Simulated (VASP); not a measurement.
**YCo4B under changes of volume**

One of the cells (12.859 Å³/atom); the others are scaled copies at fixed shape and fractional positions:

```xyz
6
Lattice="5.0254 0.0000 0.0000 -2.5127 4.3521 0.0000 0.0000 0.0000 3.5278" Properties=species:S:1:pos:R:3 pbc="T T T"
Y     2.5127    1.4507    0.0000
Co    0.0000    2.9014    0.0000
Co    0.0000    1.3727    1.7639
Co   -1.3239    3.6658    1.7639
Co    1.3239    3.6658    1.7639
B     0.0000    0.0000    0.0000
```

The cell comes from a database or a generator and needn't be the stable form of this composition.

* Program: VASP 6.6.1
* Functional: PBE
* Potentials or basis: VASP PAW PBE potentials, release 64 (Y_sv, Co, B)
* Cutoff: 520 eV
* k mesh: 6 × 6 × 8
* Occupations: fermi-dirac, width 0.05 eV
* Spin: collinear spin, ferromagnetic start
* Starting moments: [0.0, 2.0, 2.0, 2.0, 2.0, 0.0] μB

| volume (Å³/atom) | energy over the lowest point (meV/atom) | pressure (GPa) | moment (μB per cell) | largest force (eV/Å) |
| --- | --- | --- | --- | --- |
| 11.851 | 18.50 | 10.1 | 3.94 | 0.108 |
| 12.103 | 6.01 | 5.8 | 4.02 | 0.071 |
| 12.355 | 0.00 | 2.0 | 4.10 | 0.035 |
| 12.859 | 4.81 | -4.6 | 4.24 | 0.035 |
| 13.112 | 14.40 | -7.4 | 4.32 | 0.068 |
| 13.364 | ? | ? | ? | ? |

Question: What does the run at 13.364 Å³/atom give?

Answer: Energy over the lowest point 28.04 meV/atom; pressure -9.8 GPa; moment 4.40 μB per cell; largest force 0.098 eV/Å.

Worked out: A Birch-Murnaghan fit of order 3 (a polynomial in V^(-2/3)) to the other rows has its minimum at 12.49 Å³/atom with B0 = V·E''(V) = 171 GPa and B' = 4.8 at fixed shape and positions, which overstates the stiffness. It gives 28.05 meV/atom at 13.364 Å³/atom, against the run's 28.04, and -dE/dV = -9.9 GPa, against -9.8. A straight line through the other rows of the moment, of slope 0.298 μB per Å³/atom, extrapolates to 4.39 μB, against the run's 4.40.

Energies are extrapolated to zero smearing.

Cost: 6 timed runs behind this (PBE equation of state; inputs of 6 atoms) took 4.6 to 6.3 min of wall time each (median 4.8 min), on one MPI rank of Intel Xeon Platinum 8259CL (Skylake/Cascade Lake). Launch command: `mpirun -np 1 vasp_std > vasp.out`. The hosts were shared with other jobs, which can slow a run.
